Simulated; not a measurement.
## Polymorphs of Hf3Te2

Theory: DFT PBE, scalar-relativistic, plane waves, PAW. Settings: cutoff 420 eV, Γ-centred meshes no coarser than 0.19 Å⁻¹ for metals and 0.3 Å⁻¹ for insulators (2π included), Gaussian smearing.

These are static lattice energies at zero pressure. Larger cells and other orderings weren't all tried, so the list isn't exhaustive. The k mesh leaves about 4 meV/atom of noise in metals. No dispersion correction is applied, so the spacing between layers, chains or molecules is poorly fixed, and with it the volume and density (Hf3Te2 I4/mmm). Spin–orbit coupling is left out. No run is spin-polarised.

| # | started from | space group | atoms | V (Å³/atom) | ΔE (meV/atom) | gap on mesh (eV) |
| --- | --- | --- | --- | --- | --- | --- |
| 1 | database cell | I4/mmm (No. 139) | 5 | 26.1 | 0 | 0.00 |
| 2 | corundum type, changed | R-3c (No. 167) | 10 | 25.1 | 497 | 0.00 |
| 3 | A-type sesquioxide type | P-3m1 (No. 164) | 5 | 24.2 | 555 | 0.00 |

The lowest structure: Space group I4/mmm (No. 139), tetragonal, a = 3.709 Å, c = 18.986 Å. Hf on Wyckoff site e (2 atoms of the primitive cell) has 4 Te at 2.95 Å, 4 Hf at 3.13 Å, 1 Hf at 3.41 Å and 4 Hf at 3.71 Å; Hf on Wyckoff site b (1 atom of the primitive cell) is coordinated by 2 Te at 3.05 Å, 8 Hf at 3.13 Å and 4 Hf at 3.71 Å; around Te lie 5 Hf at 2.95–3.05 Å. Its energy against the elements is -0.60 eV/atom. Formation energies are uncorrected and refer to the lowest elemental structures computed at the same level.

```
Hf Te
1.0
    -1.85427    1.85427    9.49310
     1.85427   -1.85427    9.49310
     1.85427    1.85427   -9.49310
Hf Te
3 2
Direct
  0.91013 0.91013 0.00000
  0.08987 0.08987 0.00000
  0.50000 0.50000 0.00000
  0.33936 0.33936 0.00000
  0.66064 0.66064 0.00000
```

The second: Space group R-3c (No. 167), trigonal, a = 7.293 Å, c = 16.326 Å. Hf is coordinated by 4 Te at 2.86–2.94 Å and 2 Hf at 3.01 Å; Te is coordinated by 6 Hf at 2.86–2.94 Å and 1 Te at 3.41 Å.

Timing: 8 of the runs behind this (inputs of 2 to 10 atoms) took 10 s to 16 min of wall time each (median 2 min), on 1 to 8 threads of various Arm Neoverse and Intel Xeon processors (where recorded). Launch command of the longest: `dft run input.yaml --threads 1 --pin off --max-ram 2560MiB --backend cpu --events-out ev --progress --plain --runs-dir out`. Some hosts were shared, and the program was a development build.
